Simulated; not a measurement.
**LiHg (Pm-3m), two-dimensional strain map**

Computed with an electronic-structure code, DFT PBEsol, scalar-relativistic, plane waves, PAW. Cutoff 420 eV, Γ-centred 14×14×14 k-points, Gaussian smearing of 0.15 eV. Spin–orbit coupling is left out, which can shift energies with elements as heavy as these. No spin polarisation. Energies are free energies at this smearing, counted from the undisturbed cell; pressure is positive in compression.

Zero of the scan (as given, not relaxed at this level; it stands at -0.9 GPa, and it needn't be the usual structure):

```
Li Hg
1.0
     3.28700    0.00000    0.00000
     0.00000    3.28700    0.00000
     0.00000    0.00000    3.28700
Li Hg
1 1
Direct
  0.00000 0.00000 0.00000
  0.50000 0.50000 0.50000
```

The cell is strained by p along both x and y and by q along z, fractional coordinates fixed. Points are written (p, q).

Energy above the undisturbed cell in meV/atom (a dash: not computed):

| p \ q | -0.080 | -0.040 | 0.000 | 0.040 | 0.080 |
| --- | --- | --- | --- | --- | --- |
| -0.080 | 135.0 | 86.1 | ? | ? | ? |
| -0.040 | 47.8 | – | 6.8 | – | 7.7 |
| 0.000 | 10.3 | -0.1 | 0.0 | 7.5 | 21.5 |
| 0.040 | ? | – | – | – | – |
| 0.080 | 33.0 | – | 56.7 | – | 105.4 |

(1) Fill in the withheld energies.

Results:

(1) (-0.080, 0.000): 55.7; (-0.080, 0.040): 37.2; (-0.080, 0.080): 27.3; (0.040, -0.080): 8.7.

Time and hardware: 15 of the runs behind this (PBEsol single point; inputs of 2 atoms) needed 2.9 to 8 s of wall time each (median 7 s), on one thread (processor not recorded). The program was a development build.
